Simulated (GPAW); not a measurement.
# In2Pt (Damiaoite) (Fm-3m) in GPAW: notebook

Aim: see how the results for In2Pt (Damiaoite) move with the level of theory and the settings. Levels: PBE, PBEsol. Tasks: single point.

All numbers are computed with GPAW 26.7.0; they aren't measurements. Logs are shortened: lines on timing, memory, paths and dates and some standing lists are left out, and cuts for length are marked. The log counts tension as positive stress, the text compression.

## (1) The structure

Symmetry: Fm-3m, No. 225, cubic system. The conventional cell has a = 6.364 Å, b = 6.364 Å, c = 6.364 Å, α = 90.00°, β = 90.00°, γ = 90.00°. Around Pt (site symmetry m-3m) lie 8 In at 2.76 Å. Around In (site symmetry -43m) lie 4 Pt at 2.76 Å.

## (2) Single point, PBE

File run.py:

```python
from ase.dft.bandgap import bandgap
from ase.io import read, write
from ase.units import GPa
from gpaw import GPAW, PW

atoms = read('POSCAR')

calc = GPAW(mode=PW(600),
            xc='PBE',
            kpts={'size': (7, 7, 7), 'gamma': True},
            occupations={'name': 'methfessel-paxton', 'order': 0, 'width': 0.05},
            nbands=35,
            convergence={'density': 1e-05, 'energy': 1e-05},
            maxiter=150,
            txt='gpaw.txt')
atoms.calc = calc
energy = atoms.get_potential_energy()
forces = atoms.get_forces()
stress = atoms.get_stress()
calc.write('gs.gpw')
write('result.traj', atoms)
print(f'Energy: {energy:.6f} eV')
print('Forces (eV/A):')
print(forces.round(4))
print('Stress (GPa):', (stress / GPa).round(3))
print('Fermi level:', round(calc.get_fermi_level(), 4), 'eV')
print(f'Gap: {bandgap(calc)[0]:.4f} eV, direct: {bandgap(calc, direct=True)[0]:.4f} eV')
```

File POSCAR:

```
In2Pt
1.0
    0.0000000000      3.1820000000      3.1820000000
    3.1820000000      0.0000000000      3.1820000000
    3.1820000000      3.1820000000      0.0000000000
Pt In
1 2
Direct
    0.0000000000      0.0000000000      0.0000000000
    0.7500000000      0.7500000000      0.7500000000
    0.2500000000      0.2500000000      0.2500000000
```

Potentials or basis: GPAW PAW data sets (gpaw-data 1.2.1), pw.

Command:

```
$ OMP_NUM_THREADS=1 python run.py
```

gpaw.txt:

```text
__  _  _
 | _ |_)|_||  |
 |__||  | ||/\| - 26.7.0

Input parameters:
  mode=PW(ecut=600.0),
  convergence={'density': 1e-05, 'energy': 1e-05},
  kpts=MonkhorstPack(size=(7, 7, 7), gamma=True),
  maxiter=150,
  nbands=35,
  occupations=Occupations(name='methfessel-paxton', order=0, width=0.05),
  xc=XC(name='PBE')

Diagonalizing LCAO Hamiltonian
Converting LCAO to pw mode

                      In

            In

       Pt

Atoms  # Å, Bohr magnetons
|   | symbol |        x |        y |        z |    initial magnetic moments |
|---|--------|----------|----------|----------|-----------------------------|
| 0 |     Pt | 0.000000 | 0.000000 | 0.000000 | ( 0.0000,  0.0000,  0.0000) |
| 1 |     In | 4.773000 | 4.773000 | 4.773000 | ( 0.0000,  0.0000,  0.0000) |
| 2 |     In | 1.591000 | 1.591000 | 1.591000 | ( 0.0000,  0.0000,  0.0000) |

Unit cell  # Å
| periodic |        x |        y |        z |  lengths |    angles |
|----------|----------|----------|----------|----------|-----------|
|      yes | 0.000000 | 3.182000 | 3.182000 | 4.500028 | 60.000000 |
|      yes | 3.182000 | 0.000000 | 3.182000 | 4.500028 | 60.000000 |
|      yes | 3.182000 | 3.182000 | 0.000000 | 4.500028 | 60.000000 |

Number of symmetries: 48
Symmetry operations  # r_c * U_cc + t_c -> r_c
|    | kind |            matrix            |
|----|------|------------------------------|
|  0 |  σ   |  1, 0, 0,  1, 0,-1,  1,-1, 0 |
|  1 |  C2  |  1, 0, 0,  1,-1, 0,  1, 0,-1 |
|  2 |  E   |  1, 0, 0,  0, 1, 0,  0, 0, 1 |
|  3 |  σ   |  1, 0, 0,  0, 0, 1,  0, 1, 0 |
|  4 |  C4  |  1, 0,-1,  1, 0, 0,  1,-1, 0 |
|  5 |  S6  |  1, 0,-1,  1,-1, 0,  1, 0, 0 |
|  6 |  σ   |  1, 0,-1,  0, 1,-1,  0, 0,-1 |
|  7 |  C3  |  1, 0,-1,  0, 0,-1,  0, 1,-1 |
|  8 |  S6  |  1,-1, 0,  1, 0, 0,  1, 0,-1 |
|  9 |  C4  |  1,-1, 0,  1, 0,-1,  1, 0, 0 |
| 10 |  C3  |  1,-1, 0,  0,-1, 1,  0,-1, 0 |
| 11 |  σ   |  1,-1, 0,  0,-1, 0,  0,-1, 1 |
| 12 |  σ   |  0, 1, 0,  1, 0, 0,  0, 0, 1 |
| 13 |  C4  |  0, 1, 0,  0, 1,-1, -1, 1, 0 |
| 14 |  C3  |  0, 1, 0,  0, 0, 1,  1, 0, 0 |
| 15 |  S6  |  0, 1, 0, -1, 1, 0,  0, 1,-1 |
| 16 |  C2  |  0, 1,-1,  1, 0,-1,  0, 0,-1 |
| 17 |  σ   |  0, 1,-1,  0, 1, 0, -1, 1, 0 |
| 18 |  S4  |  0, 1,-1,  0, 0,-1,  1, 0,-1 |
| 19 |  C4  |  0, 1,-1, -1, 1, 0,  0, 1, 0 |
| 20 |  C3  |  0, 0, 1,  1, 0, 0,  0, 1, 0 |
| 21 |  σ   |  0, 0, 1,  0, 1, 0,  1, 0, 0 |
| 22 |  S6  |  0, 0, 1,  0,-1, 1, -1, 0, 1 |
| 23 |  C4  |  0, 0, 1, -1, 0, 1,  0,-1, 1 |
| 24 |  S4  |  0, 0,-1,  1, 0,-1,  0, 1,-1 |
| 25 |  C3  |  0, 0,-1,  0, 1,-1,  1, 0,-1 |
| 26 |  C2  |  0, 0,-1,  0,-1, 0, -1, 0, 0 |
| 27 |  S6  |  0, 0,-1, -1, 0, 0,  0,-1, 0 |
| 28 |  S4  |  0,-1, 1,  1,-1, 0,  0,-1, 0 |
| 29 |  C4  |  0,-1, 1,  0, 0, 1, -1, 0, 1 |
| 30 |  C2  |  0,-1, 1,  0,-1, 0,  1,-1, 0 |
| 31 |  σ   |  0,-1, 1, -1, 0, 1,  0, 0, 1 |
| 32 |  C3  |  0,-1, 0,  1,-1, 0,  0,-1, 1 |
| 33 |  S6  |  0,-1, 0,  0, 0,-1, -1, 0, 0 |
| 34 |  S4  |  0,-1, 0,  0,-1, 1,  1,-1, 0 |
| 35 |  C2  |  0,-1, 0, -1, 0, 0,  0, 0,-1 |
| 36 |  C2  | -1, 1, 0,  0, 1, 0,  0, 1,-1 |
| 37 |  S6  | -1, 1, 0,  0, 1,-1,  0, 1, 0 |
| 38 |  S4  | -1, 1, 0, -1, 0, 1, -1, 0, 0 |
| 39 |  C3  | -1, 1, 0, -1, 0, 0, -1, 0, 1 |
| 40 |  S6  | -1, 0, 1,  0, 0, 1,  0,-1, 1 |
| 41 |  C2  | -1, 0, 1,  0,-1, 1,  0, 0, 1 |
| 42 |  C3  | -1, 0, 1, -1, 1, 0, -1, 0, 0 |
| 43 |  S4  | -1, 0, 1, -1, 0, 0, -1, 1, 0 |
| 44 |  C2  | -1, 0, 0,  0, 0,-1,  0,-1, 0 |
| 45 |  i   | -1, 0, 0,  0,-1, 0,  0, 0,-1 |
| 46 |  σ   | -1, 0, 0, -1, 1, 0, -1, 0, 1 |
| 47 |  C2  | -1, 0, 0, -1, 0, 1, -1, 1, 0 |

BZ-sampling:
  Number of BZ points: 343
  Number of IBZ points: 20

  Monkhorst-Pack size: [7, 7, 7]
  Monkhorst-Pack shift: [0, 0, 0]

K-points  # in reciprocal-cell coordinates
|     |                                coordinates |     weight |
|-----|--------------------------------------------|------------|
|   0 | (  0.00000000,   0.00000000,   0.00000000) | 0.00291545 |
|   1 | (  0.14285714,   0.14285714,   0.00000000) | 0.01749271 |
|   2 | (  0.14285714,   0.14285714,   0.14285714) | 0.02332362 |
|   3 | (  0.28571429,   0.14285714,   0.14285714) | 0.03498542 |
|   4 | (  0.28571429,   0.28571429,   0.00000000) | 0.01749271 |
|   5 | (  0.28571429,   0.28571429,   0.14285714) | 0.06997085 |
|   6 | (  0.28571429,   0.28571429,   0.28571429) | 0.02332362 |
|   7 | (  0.42857143,  -0.28571429,  -0.28571429) | 0.03498542 |
|   8 | (  0.42857143,   0.28571429,  -0.42857143) | 0.13994169 |
|   9 | (  0.42857143,   0.28571429,  -0.28571429) | 0.06997085 |
| ... |                                            |            |
|  19 | (  0.42857143,   0.42857143,   0.42857143) | 0.02332362 |

Plane wave coefficients: 2170
Cutoff: 600.0 eV

Spin-components: 1 (collinear spins)
Bands:           35
Projectors:      18
Spin-degeneracy: 2
Datatype:        complex128

Parallelization:
  kpt:    1
  domain: 1
  band:   1

Density:
  Valence electrons: 42.0
  Components: 1
  Grid points: [27 27 27]
  Charge: 0.0  # |e|

Potential:
  Grid points: [27 27 27]

species:
  Pt:
    name:    Platinum
    Z:       78.0
    valence: 16
    core:    62
    charge:  0.0  # [|e|]
    compensation charges:
      type: gauss
      rc: 0.41  # [Å]
      lmax: 2
    cutoffs:
      filter: 2.26  # [Å]
      core: 2.26  # [Å]
    projectors
    | kind |    occ | energy [eV] | rcut [Å] |
    |------|--------|-------------|----------|
    |   6s |  1.000 |      -5.628 |    1.307 |
    |   5p |  6.000 |     -56.051 |    1.371 |
    |   6p |  0.000 |      -0.845 |    1.371 |
    |   5d |  9.000 |      -6.153 |    1.307 |
    |    s |        |      21.583 |    1.307 |
    |    d |        |      21.058 |    1.307 |

    Using partial waves for Pt as LCAO basis

  In:
    name:    Indium
    Z:       49.0
    valence: 13
    core:    36
    charge:  0.0  # [|e|]
    compensation charges:
      type: gauss
      rc: 0.36  # [Å]
      lmax: 2
    cutoffs:
      filter: 2.09  # [Å]
      core: 2.48  # [Å]
    projectors
    | kind |    occ | energy [eV] | rcut [Å] |
    |------|--------|-------------|----------|
    |   5s |  2.000 |      -8.203 |    1.185 |
    |   5p |  1.000 |      -2.521 |    1.244 |
    |   4d | 10.000 |     -18.629 |    1.148 |
    |    s |        |      19.008 |    1.185 |
    |    p |        |      24.691 |    1.244 |
    |    d |        |       8.583 |    1.148 |

    Using partial waves for In as LCAO basis

Reference energy: -820326.202088  # eV

eigensolver:
  PPCG
  Converge bands: occupied
  niter=2

density mixing:
  MSR1-Mixer
  Pratt-step length: 0.05
  Maximum mixing coefficient: 0.75
  Old densities: 10
  SVD Regularization: 0.005
  Good broyden scale: 1.0
  Trust region scale: 1.0
  Backstep threshold: 4.0
  History deletion threshold: 6.0
  Fourier metric: weight=20.0, sigma=0.015

occupation numbers:
  Methfessel-Paxton:
    width: 0.0500  # eV
    order: 0

poisson solver:
  ecut: 4800.0  # eV

xc functional:
  name: PBE with 2 nearest neighbor stencil

convergence criteria:
- Maximum integral of absolute [dens]ity change: 1e-05 electrons / valence electron
- Maximum [total energy] change in last 3 cyles: 1e-05 eV / valence electron
- Maximum integral of absolute [eigenst]ate change: 4e-08 eV^2 / valence electron
maximum number of iterations: 150

SCF iterations
|iter     | |      energy | eigst |  dens |
|---------|-|-------------|-------|-------|
|iter:   1| |  -13.722064 | +0.23 |       |
|iter:   2| |  -13.693496 | -1.89 | -1.33 |
|iter:   3| |  -13.377097 | -2.06 | -1.35 |
|iter:   4| |  -13.371261 | -3.39 | -1.95 |
|iter:   5| |  -13.371551 | -3.88 | -2.31 |
|iter:   6| |  -13.371633c| -4.91 | -2.98 |
|iter:   7| |  -13.371607c| -5.81 | -3.42 |
|iter:   8| |  -13.371609c| -7.25 | -4.14 |
|iter:   9| |  -13.371609c| -7.45c| -4.50 |
|iter:  10| |  -13.371609c| -8.46c| -5.64c|

Converged in 10 steps
Energy contributions relative to reference atoms: (reference = -820326.202088)

Energy contributions:
  Kinetic:          24.302756
  Coulomb:         -22.432847
  Zero:             -0.226308
  External:          0.000000
  Xc:              -15.013786
  Entropy:          -0.002849
  Spinorbit:         0.000000
  ----------------------------
  Free energy:     -13.373034
  Extrapolated:    -13.371609

dipole moment: (-21.791206, -21.791206, -21.791206)  # |e|*Ang

Fermi level: 8.348
Eigenvalues  # (at kpt = [0.000, 0.000, 0.000])
| band index |      eig [eV] | occ [0-2] |
|------------|---------------|-----------|
|          0 |       -44.340 |     2.000 |
|        ... |               |           |
|         11 |        -5.575 |     2.000 |
|         12 |        -5.575 |     2.000 |
|         13 |        -1.573 |     2.000 |
|         14 |         4.107 |     2.000 |
|         15 |         4.107 |     2.000 |
|         16 |         4.107 |     2.000 |
|         17 |         5.459 |     2.000 |
|         18 |         5.459 |     2.000 |
|         19 |         9.430 |     0.000 |
|         20 |        12.761 |     0.000 |
|         21 |        12.761 |     0.000 |
|         22 |        12.761 |     0.000 |
|         23 |        13.137 |     0.000 |
|         24 |        13.137 |     0.000 |
|         25 |        13.137 |     0.000 |
|         26 |        14.180 |     0.000 |
|        ... |               |           |
|         34 |        26.316 |     0.000 |

No gap
No difference between direct/indirect transitions

Forces  # eV/Ang
|        x |       y |        z |
|----------|---------|----------|
|  0.00000 | 0.00000 | -0.00000 |  # Pt   0
| -0.00000 | 0.00000 |  0.00000 |  # In   1
|  0.00000 | 0.00000 |  0.00000 |  # In   2

Stress tensor  # eV/Ang^3
|         x |         y |         z |
|-----------|-----------|-----------|
| -0.031360 | -0.000000 | -0.000000 |
| -0.000000 | -0.031360 |  0.000000 |
| -0.000000 |  0.000000 | -0.031360 |

# Writing to gs.gpw (mode='')
```

It took 30 s on 1 thread of Arm Neoverse V2, shared host; peak memory 0.2 GiB.

Results:

* Free energy: -13.3730 eV
* Pressure: 5.0 GPa
* Band gap on the k mesh: none (metal or under the smearing width)

## (3) Single point, PBEsol

Changes to run.py since step 2:

```diff
@@ -1,10 +1,20 @@
+from ase import Atoms
 from ase.dft.bandgap import bandgap
-from ase.io import read, write
+from ase.io import write
 from ase.units import GPa
-from gpaw import GPAW, PW
+from gpaw import GPAW, PW, setup_paths
 
-atoms = read('POSCAR')
+setup_paths.insert(0, '.')
+
+atoms = Atoms(['Pt', 'In', 'In'],
+              cell=[[0.0, 3.182, 3.182],
+                    [3.182, 0.0, 3.182],
+                    [3.182, 3.182, 0.0]],
+              scaled_positions=[[0.0, 0.0, 0.0],
+                                [0.75, 0.75, 0.75],
+                                [0.25, 0.25, 0.25]],
+              pbc=True)
 
 calc = GPAW(mode=PW(600),
-            xc='PBE',
+            xc='PBEsol',
             kpts={'size': (7, 7, 7), 'gamma': True},
```

Potentials or basis: PAW data sets generated in the run's folder for this functional, pw.

Command:

```
$ gpaw-setup -f PBEsol In Pt
$ OMP_NUM_THREADS=1 python run.py
```

Wall time 34 s (1 thread of Arm Neoverse V2, shared host); peak memory 0.2 GiB.

It converged, with:

```yaml
Free_energy: -15.1597 eV
Pressure: 0.0 GPa
Band_gap_on_the_k_mesh: none (metal or under the smearing width)
```

Levels at points of the mesh, in eV from the Fermi level:
| k point | band 19 | band 20 | band 21 | band 22 | band 23 | band 24 |
| --- | --- | --- | --- | --- | --- | --- |
| (0.00, 0.00, 0.00) | -2.86 | 1.05 | 4.42 | 4.42 | 4.42 | 4.79 |

Spin-orbit coupling is left out, which matters for the levels of Pt.
